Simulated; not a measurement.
## TmAs: single point with PBE

Crystal: TmAs.

```xyz
2
Lattice="0.0000 2.8555 2.8555 2.8555 0.0000 2.8555 2.8555 2.8555 0.0000" Properties=species:S:1:pos:R:3 pbc="T T T"
Tm    0.0000    0.0000    0.0000
As    2.8555    2.8555    2.8555
```

| Quantity | Value |
| --- | --- |
| Program | unnamed code |
| Task | single point |
| Functional | PBE |
| Potentials or basis | built-in PAW |
| Cutoff | 420 eV (not typed: the program's choice for these potentials) |
| k mesh | 7 × 7 × 7 |
| Occupations | fermi-dirac, width 0.05 eV |
| Spin | collinear spin, ferromagnetic start |
| Starting moments | [2.0, 0.0] μB |
| Fixed moment | 2 μB |

* Pressure: 3.7 GPa
* Net moment: 2.00 μB per cell
* Absolute moment: 2.00 μB per cell
* Site moments: Tm +1.66; As +0.19 μB

It took 2.8 s on 2 threads of Arm Neoverse V2, on a shared host, peak memory 0.32 GiB.

Caveat: the magnetic or orbital state may not be the lowest; the total moment is fixed, so each spin has its own Fermi level; the thresholds are loose for stress. The state reached can hang on the start; a lower one may exist.
